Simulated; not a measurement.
**Compressing CdAu: a fit and a missing row**

CdAu, Pm-3m, a = 3.317 Å. The structure is a COD entry; whether it is the stable form wasn't checked. The program: PBEsol, PAW, 420 eV, Γ-centred 12×12×12 mesh on 2 atoms, Gaussian smearing 0.10 eV; no spin polarisation. Symmetry fixes shape and atoms, so the cell is only scaled; pressure is positive in compression.

| V (Å³/atom) | P (GPa) |
| --- | --- |
| 17.159 | ? |
| 17.707 | 3.90 |
| 18.255 | 0.01 |
| 18.802 | -3.16 |
| 19.350 | -5.74 |

Q: Take V0 = 18.255 Å³/atom, count pressures from its P0 = 0.01 GPa, fit the third-order Birch–Murnaghan form to the other rows, and predict the missing pressure.

A: With the Eulerian strain f = ½[(V0/V)^(2/3) − 1] and y = (P − P0)/[3f(1 + 2f)^(5/2)], the form is the line y = B0 + 1.5 B0 (B0′ − 4) f. Rows (f, y): 0.01026, 120.1; -0.00975, 113.8; -0.01905, 110.9. Means f = -0.006180, y = 114.93; Σ(Δf)² = 0.0004487, ΣΔfΔy = 0.1409; the slope is their ratio. y = 116.9 + 314.0 f GPa, so B0 = 116.9 GPa and B0′ = 4 + 2 × (314.0)/(3 × 116.9) = 5.79. At V = 17.159, f = 0.02107, y = 123.52 and P = 8.67 GPa. The run gave 8.65 GPa, so the fit is 0.02 GPa too high, a small miss on the scale of the series. The form still works here, 33 % of the fitted range beyond its end.

Spin–orbit coupling is left out, which can shift energies with elements as heavy as these.

Wall time of the runs with 2 atoms in the input, where recorded: PBEsol single point (4 runs), 3.3 to 4.7 s each; PBEsol cell relaxation, 20 s. They ran on one thread of Arm Neoverse V1. Launch command: `dft run input.yaml --threads 1 --pin off --max-ram 2560MiB --backend cpu --events-out ev --progress --plain --runs-dir out`. This isn't a like-for-like benchmark. The hosts were shared, and the program was a development build.
